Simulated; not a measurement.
# MoS2: the effect of target pressure

The system is MoS2.

```
Mo S
1.0
     1.58000    0.91221    6.15000
    -1.58000    0.91221    6.15000
     0.00000   -1.82443    6.15000
Mo S
1 2
Direct
  0.00000 0.00000 0.00000
  0.41700 0.41700 0.41700
  0.25000 0.25000 0.25000
```

Measurements of this composition are mostly on another form, of space group No. 194.

Alike in all runs:

- Program: an electronic-structure code
- Task: relaxation of cell and atoms
- Functional: PBEsol
- Potentials or basis: built-in PAW
- Cutoff: 420 eV (not typed: the program's choice for these potentials)
- k mesh: 10 × 10 × 10
- Occupations: fermi-dirac, width 0.05 eV
- Spin: no spin polarisation

Each run relaxes the cell or the atoms first.

| target pressure | relaxed volume (Å³/atom) | gap on the mesh (eV) |
| --- | --- | --- |
| 0 GPa | 17.91 | 1.02 |
| 2 GPa | 16.83 | 0.71 |
| 5 GPa | 16.07 | 0.48 |
| 10 GPa | 15.28 | 0.24 |
| 20 GPa | 14.24 | none |
| 30 GPa | ? | ? |

**Question.** What does the run with target pressure 30 GPa give?

**Answer.** Relaxed volume 13.50 Å³/atom; gap on the mesh none.

Worked out: A parabola through the other rows of the relaxed volume, of slope 0.18 Å³/atom per GPa there, extrapolates to 15.19 Å³/atom, against the run's 13.50.

Caveats: the plane-wave basis is chosen anew once the cell has moved, so the energies of steps on either side of that aren't comparable; the PAW data sets come from PBE, with cores solved anew for the run's functional, which leaves a small shift of forces and pressure; the volume moved by over 15 % (some runs).

A k mesh can miss the band edges.

A gap of «none» marks a metal or a gap under the smearing width.

Timing: 6 timed runs behind this (PBEsol cell relaxation; inputs of 3 atoms) needed 29 to 47 s of wall time each (median 35 s), on 2 threads of Arm Neoverse V2. Launch command: `dft run input.yaml --threads 2 --pin off --max-ram 5632MiB --backend cpu --events-out ev --progress --plain --runs-dir out`. The hosts were shared, and the program was a development build.
